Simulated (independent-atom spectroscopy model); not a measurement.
## TaAs₂: photoelectron survey

Material: TaAs₂, density 10.13 g/cm³ (from a DFT-relaxed cell). Peak areas are calculated for a homogeneous solid (computed cross sections, dipole angular factors, TPP-2M paths, tabulated binding energies of the elements, no chemical shifts). The TPP-2M gap parameter is set to 0, which shortens the paths if the solid is an insulator. Listed are full shells bound by more than 14 eV, with kinetic energy above 150 eV and area above 1 % of the strongest (a doublet is listed only if both partners pass the cuts on binding and kinetic energy, and then whole if its stronger partner passes 1 %); Auger lines and the 2s levels of N, O and F are left out, and shallow levels are bands in real solids.

Input settings:

```yaml
task: "xps"
elements: ["Ta", "As"]
counts: [1, 2]
density: 10.13   # g/cm^3
photon_energy: 1253.6   # eV
source_analyser_angle: 54.7   # deg
valence_electrons: 15
tpp_gap_parameter: 0.0   # eV
```

Conditions: photon energy 1253.6 eV, 54.7° between source and analyser.

```csv
binding energy (eV),assignment,relative intensity
21.6,Ta 4f7/2,74.4
23.5,Ta 4f5/2,58.5
32.7,Ta 5p3/2,8.9
41.7,As 3d,57.4
42.2,Ta 5p1/2,3.9
69.7,Ta 5s,4.2
141.2,As 3p3/2,66.2
146.2,As 3p1/2,34.1
204.7,As 3s,29.3
226.4,Ta 4d5/2,100.0
237.9,Ta 4d3/2,67.9
400.9,Ta 4p3/2,45.1
463.4,Ta 4p1/2,16.7
563.4,Ta 4s,13.7
```
